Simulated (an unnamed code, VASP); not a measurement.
This is a calculation of MnO2 for the unnamed code.

Contents of input.yaml:

```yaml
crystal:
  lattice:
    - [2.8565781804, 0.0, 0.0]
    - [-1.4282890902, 2.4738692722, 0.0]
    - [0.0, 0.0, 4.6013740589]
  atoms:
    - { symbol: Mn, position: [0.0, 0.0, 0.5], spin: 4.0 }
    - { symbol: O, position: [0.3333333333, 0.6666666667, 0.70629257] }
    - { symbol: O, position: [0.6666666667, 0.3333333333, 0.29370743] }
hamiltonian:
  xc: pbe
  pseudopotentials: { kind: paw }
magnetization:
  spin_polarized: true
kpoints:
  mp_grid: { grid: [11, 11, 6] }
scf:
  occupations: { method: fermi_dirac, width: 0.05 }
output:
  forces: true
  stress: true
  eigenvalues: true
```

Potentials or basis: unnamed-code PAW.

Launch:

```sh
$ dft run input.yaml --threads 2 --pin off --max-ram 5120MiB --backend cpu --events-out ev --progress --plain --runs-dir out
```

Set up the same calculation for VASP 6.6.1. Potentials there: VASP PAW PBE potentials, release 64 (Mn_pv, O).

As run (the cutoff follows the program's own potentials):

Contents of INCAR:

```
  PREC = Accurate
  ENCUT = 520
  EDIFF = 1E-7
  ISMEAR = -1
  SIGMA = 0.05
  LREAL = False
  LASPH = True
  NELM = 150
  ALGO = Normal
  ISIF = 2
  LWAVE = False
  LCHARG = False
  ISPIN = 2
  MAGMOM = 4 0 0
  LORBIT = 11
  LMAXMIX = 4
  GGA = PE
  NBANDS = 24
```

The input KPOINTS:

```
regular mesh
0
Gamma
  11 11 6
```

File POSCAR:

```
MnO2
1.0
    2.8565781804      0.0000000000      0.0000000000
   -1.4282890902      2.4738692722      0.0000000000
    0.0000000000      0.0000000000      4.6013740589
Mn O
1 2
Direct
    0.0000000000      0.0000000000      0.5000000000
    0.3333333333      0.6666666667      0.7062925700
    0.6666666667      0.3333333333      0.2937074300
```

Potentials or basis: VASP PAW PBE potentials, release 64 (Mn_pv, O).

Run with:

```sh
$ cat potpaw_PBE.64/Mn_pv/POTCAR potpaw_PBE.64/O/POTCAR > POTCAR
$ mpirun -np 1 vasp_std > vasp.out
```

Both were run:

|  | VASP | unnamed code | unnamed code less VASP |
| --- | --- | --- | --- |
| gap on the k mesh at the Fermi level (eV) | 0.81 | 0.85 | +0.036 |
| least direct gap on the mesh (eV) | 0.87 | 0.90 | +0.036 |
| pressure (GPa) | 5.8 | 4.8 | -1.06 |
| largest component of the traceless stress (GPa) | 0.83 | 0.41 | -0.419 |
| rms of the force components (eV/Å) | 0.146 | 0.103 | -0.0435 |
| net moment per atom (μB) | 1.00 | 1.00 | 0.000 |
| size of the moment on the site where the two differ most (μB) | 2.83 | 2.49 | -0.345 |

Site moments also hang on the region over which each program counts them. Atom by atom the forces differ by 0.044 eV/Å (rms over components). The two sets of potentials don't hold the same shells in valence.

Caveats: a cell with one magnetic atom can't hold antiferromagnetic order, which such compounds often take; an odd mesh through Γ misses points on the zone boundary, where band edges often lie (VASP); odd divisions of the mesh miss points on the zone boundary, where band edges often lie, so the gap on the mesh can be too wide (unnamed code); the pressure holds a Pulay correction of +0.8 GPa for the finite cutoff (unnamed code). PBE gaps usually lie below the measured ones, often by a third to a half.

How long it took:

|  | unnamed code | VASP |
| --- | --- | --- |
| wall time | 4.3 s | not given |
| run on | 2 threads | 1 core |
| processor | Arm Neoverse V1 | Intel Xeon Platinum 8488C (Sapphire Rapids) |
| launch command | `dft run input.yaml --threads 2 --pin off --max-ram 5120MiB --backend cpu --events-out ev --progress --plain --runs-dir out` | `mpirun -np 1 vasp_std > vasp.out` |

Each run was timed once on a host shared with other jobs, which can slow it. A run may also have computed things that aren't shown. The unnamed code was a development build.
